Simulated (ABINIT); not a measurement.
SiC (Moissanite 3C): band structure with rSCAN

**Measured values to compare with.**

From “Insight into the structural, elastic and electronic properties of a new orthorhombic 6O-SiC polytype”, 2020, pmc:7200658, for a bulk crystal of SiC: band gap 2.4 eV (indirect).

SiC (Moissanite 3C):

```
Si C
1.0
     0.00000    2.17900    2.17900
     2.17900    0.00000    2.17900
     2.17900    2.17900    0.00000
Si C
1 1
Direct
  0.00000 0.00000 0.00000
  0.75000 0.75000 0.75000
```

| Property | Result |
| --- | --- |
| Program | ABINIT 10.8.3 (patched build) |
| Task | band structure |
| Functional | rSCAN |
| Potentials or basis | JTH PAW PBE v2.0 |
| Cutoff | 653 eV |
| k mesh | 10 × 10 × 10 |
| Occupations | fermi-dirac, width 0.05 eV |
| Spin | no spin polarisation |
| Fine-grid cutoff | 1251.72 eV |

- Pressure: -0.1 GPa
- Band gap on the k mesh: 1.70 eV, indirect (least direct gap 5.04 eV)
- Band gap along the path: 1.70 eV, indirect (least direct gap 5.04 eV)
- Valence electrons inside the program's atomic spheres: Si 1.67; C 2.57

Levels at the corners of the path, in eV from the valence-band top:
```csv
point,band 1,band 2,band 3,band 4,band 5,band 6,band 7,band 8,band 9
Γ,-16.16,0.00,0.00,0.00,6.72,7.78,7.78,7.78,15.43
X,-11.07,-8.06,-3.34,-3.34,1.70,4.79,15.11,15.11,15.88
W,-10.85,-7.26,-5.18,-4.82,5.73,10.10,10.16,10.47,15.32
K,-11.08,-7.52,-5.73,-2.72,3.52,8.39,12.69,13.39,13.95
Γ,-16.16,0.00,0.00,0.00,6.72,7.78,7.78,7.78,15.43
L,-12.53,-8.83,-1.11,-1.11,5.93,7.74,7.74,10.90,17.32
U,-11.08,-7.52,-5.73,-2.72,3.52,8.39,12.69,13.39,13.95
W,-10.85,-7.26,-5.18,-4.82,5.73,10.10,10.16,10.47,15.32
L,-12.53,-8.83,-1.11,-1.11,5.93,7.74,7.74,10.90,17.32
K,-11.08,-7.52,-5.73,-2.72,3.52,8.39,12.69,13.39,13.95
```

Run time: 3 min on 1 thread of Arm Neoverse V2, with other jobs on the host, peak memory 0.13 GiB.

Measured gap of SiC: 2.4 eV (indirect; quoted in “Insight into the structural, elastic and electronic properties of a new orthorhombic 6O-SiC polytype”, 2020, pmc:7200658). This calculation gives 1.70 eV (-0.70 eV). The value is that of rSCAN, without temperature or zero-point motion.

Caveat: the PAW data sets were made with another functional, which shifts forces and pressure a little.
